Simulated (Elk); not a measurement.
**Mg K-edge absorption of YMg**

```
Y Mg
1.0
     3.79700    0.00000    0.00000
     0.00000    3.79700    0.00000
     0.00000    0.00000    3.79700
Y Mg
1 1
Direct
  0.50000 0.50000 0.50000
  0.00000 0.00000 0.00000
```

Atoms are numbered in the order listed.

The cell comes from COD entry 1539461, which wasn't checked; take it as a given geometry.

Spin polarisation is left out, and whether a magnetic state lies lower isn't shown here.

The calculation used DFT, PBE, all-electron APW+lo, Dirac cores, scalar-relativistic bands (Elk 11.2.3 with local patches).

Numerical set-up: a Γ-centred 9×9×9 k mesh, Fermi–Dirac smearing of 0.272 eV, R·Kmax = 8 on the mean sphere radius, lmax = 10, no spin polarisation; Elk's stock basis has no local orbital for empty d or f shells, so empty levels can lie too high; no run of a second program bears this one out, and levels, gaps and moments can depend on Elk's basis and start.

The Mg 1s shell is put among the bands by a local orbital, and Im ε is summed over dipole transitions between independent particles: no core hole and no many-body shifts, Lorentzian width 0.27 eV, then smoothed by a Gaussian of σ = 0.45 eV. The mean is that of the xx, yy and zz components. Energies count from the threshold (the core level to the lowest empty state), 1255 eV on the Kohn–Sham scale; measured edges lie higher. Heights depend on the basis, and the smearing of the occupations adds weight just under the threshold. Peak positions grow less certain, by 1 to 2 eV, past some 12 eV over an onset, and fine ripples come from the finite k mesh.

Question: Where do the distinct peaks (prominence of 5 units or more within the range shown) of the orientation-averaged spectrum lie (height, with the largest as 100)?

Answer: 1.7 eV (40), 8.1 eV (92), 10.1 eV (95), 12.0 eV (100).

Question: Tabulate the spectrum, scaled to 100 at the maximum of the mean.

Answer: 
| E − threshold (eV) | mean |
| --- | --- |
| -1.5 | 5 |
| -0.5 | 16 |
| 0.4 | 26 |
| 1.4 | 38 |
| 2.3 | 33 |
| 3.3 | 19 |
| 4.3 | 34 |
| 5.2 | 48 |
| 6.2 | 54 |
| 7.1 | 69 |
| 8.1 | 92 |
| 9.0 | 84 |
| 10.0 | 94 |
| 10.9 | 90 |
| 11.9 | 99 |
| 12.8 | 83 |
| 13.8 | 68 |
| 14.7 | 50 |
| 15.7 | 40 |
| 16.6 | 39 |
| 17.6 | 47 |

The Elk run behind this (2 atoms in its input) took 73 s of wall time on one thread (processor not recorded).
